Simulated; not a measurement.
**TePt: a single-point run**

Wanted: a converged single-point run for TePt, and a check of what comes out. The structure is shown as the input types it.

Program: an electronic-structure code. Level of theory: density functional or hybrid calculation with the settings of its input, plane waves (as first typed). These are calculated values, not measurements.

**1. The system as given**

It takes space group P6_3/mmc (No. 194, hexagonal). Conventional cell: a = 4.249 Å, b = 4.249 Å, c = 5.597 Å, α = 90.00°, β = 90.00°, γ = 120.00°. Te (site symmetry -6m2) is surrounded by 6 Pt at 2.82 Å. Pt (site symmetry -3m) is surrounded by 2 Pt at 2.80 Å and 6 Te at 2.82 Å.

Coordinates:

```cif
data_structure
_symmetry_space_group_name_H-M 'P6_3/mmc'
_symmetry_Int_Tables_number 194
_cell_length_a 4.2486
_cell_length_b 4.2486
_cell_length_c 5.5970
_cell_angle_alpha 90.000
_cell_angle_beta 90.000
_cell_angle_gamma 120.000
_cell_volume 87.49
loop_
_atom_site_label
_atom_site_type_symbol
_atom_site_symmetry_multiplicity
_atom_site_Wyckoff_symbol
_atom_site_fract_x
_atom_site_fract_y
_atom_site_fract_z
_atom_site_occupancy
Te1 Te 2 c 0.33333 0.66667 0.25000 1
Pt1 Pt 2 a 0.00000 0.00000 0.00000 1
```

**2. Running it**

input.yaml

```yaml
crystal:
  lattice:
    - [4.2485630574, 0.0, 0.0]
    - [-2.1242815287, 3.6793635373, 0.0]
    - [0.0, 0.0, 5.5969617098]
  atoms:
    - { symbol: Te, position: [0.3333333333, 0.6666666667, 0.25] }
    - { symbol: Te, position: [0.6666666667, 0.3333333333, 0.75] }
    - { symbol: Pt, position: [0.0, 0.0, 0.0] }
    - { symbol: Pt, position: [0.0, 0.0, 0.5] }
kpoints:
  mp_grid: { grid: [6, 6, 4] }
hamiltonian:
  xc: r2scan
scf:
  occupations: { method: fermi_dirac, width: 0.02 }
  n_extra_bands: 5
  mixing: { beta: 0.005 }
  max_iter: 63
output:
  forces: true
  stress: true
  eigenvalues: true
```

Started as:

```
dft run input.yaml --threads 4 --pin off --max-ram 3686MiB --backend cpu --events-out ev --progress --plain --runs-dir out
```

What happens when this is run?

The program finished normally. Convergence says nothing about whether the input makes sense.

The suspect setting: scf.mixing.beta is 0.005. What could go wrong: mixing too weak. Here it converged all the same; such a setting changes the road, not the converged state.

To check: delete scf.mixing.beta (the default then holds).

Run times: of two timed runs behind this (inputs of 4 atoms), the shorter needed 5.1 s of wall time and the longer 5.7 s, on 4 threads of Arm Neoverse N1. Among them: r2SCAN single point, 5.1 s. The hosts were shared, so the times are rough. The program was a development build.
